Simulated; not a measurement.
InAu3:

```
Au In
1.0
     3.16059    0.00000    0.00000
    -1.58029    2.73715    0.00000
     0.00000    0.00000    9.05757
Au In
3 1
Direct
  0.33333 0.66667 0.75160
  0.33333 0.66667 0.24840
  0.66667 0.33333 0.50000
  0.66667 0.33333 0.00000
```

The cell comes from a database or a generator and needn't be the stable form of this composition.

Base run:

- Program: an electronic-structure code
- Functional: PBEsol
- Potentials or basis: all-electron LAPW, scalar-relativistic
- Cutoff: 242 eV
- Density cutoff: 968 eV
- Basis error allowed: 0.001 eV/atom
- k mesh: 10 × 10 × 3
- Occupations: fermi-dirac, width 0.05 eV
- Spin: no spin polarisation

Its results: pressure -7.3 GPa; largest force 0.196 eV/Å.

After a change of settings the same cell gave: pressure -10.8 GPa; largest force 0.216 eV/Å. Which change was it?
A. functional from PBEsol to r2SCAN; basis error allowed from 0.001 eV/atom to 0.002 eV/atom
B. functional from PBEsol to LDA; basis error allowed from 0.001 eV/atom to 0.002 eV/atom
C. basis error allowed from 0.001 eV/atom to 0.002 eV/atom

B.

Not every run made on this cell is shown here.

Wall time of the runs with 4 atoms in the input: PBEsol single point, 2 min; LDA band structure, 2.4 min; PBEsol band structure, 2.6 min; r2SCAN band structure, 2.8 min. They ran on 2 threads of AMD EPYC (Zen 3). The times give a sense of scale, and aren't a controlled comparison. The hosts were shared, so the times are rough. The program was a development build.
